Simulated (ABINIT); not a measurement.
Crystal: YN.

```
Y N
1.0
     0.00000    2.43850    2.43850
     2.43850    0.00000    2.43850
     2.43850    2.43850    0.00000
Y N
1 1
Direct
  0.00000 0.00000 0.00000
  0.50000 0.50000 0.50000
```

Base run:

```yaml
Program: ABINIT 10.8.3 (patched build)
Functional: PBE-EpsX
Potentials_or_basis: PseudoDojo NC SR PBE v0.4.1 standard
Cutoff: 952 eV
k_mesh: 6 × 6 × 6
Occupations: fixed
Spin: no spin polarisation
```

Its results: band gap on the k mesh 0.77 eV, indirect (least direct gap 1.19 eV).

Q: The run is repeated on the same cell with these changes: functional from PBE-EpsX to PBE. What comes out?

A: Band gap on the k mesh 0.16 eV, indirect (least direct gap 0.55 eV).

PBE-EpsX gives the wider gap, since exact exchange removes part of the self-interaction.

Caveats: exact exchange is summed on a coarse mesh, which widens gaps by tenths of an eV (some runs).

A k mesh can miss the band edges.

Not every run made on this cell is shown here.

Wall-clock times with 2 atoms in the input: PBE single point, 3 s on 8 MPI ranks of Arm Neoverse V2; PBE-EpsX single point, 7.6 min on 4 MPI ranks of Arm Neoverse V1. Each time covers all that its run computed. The hosts were shared with other jobs, which can slow a run.
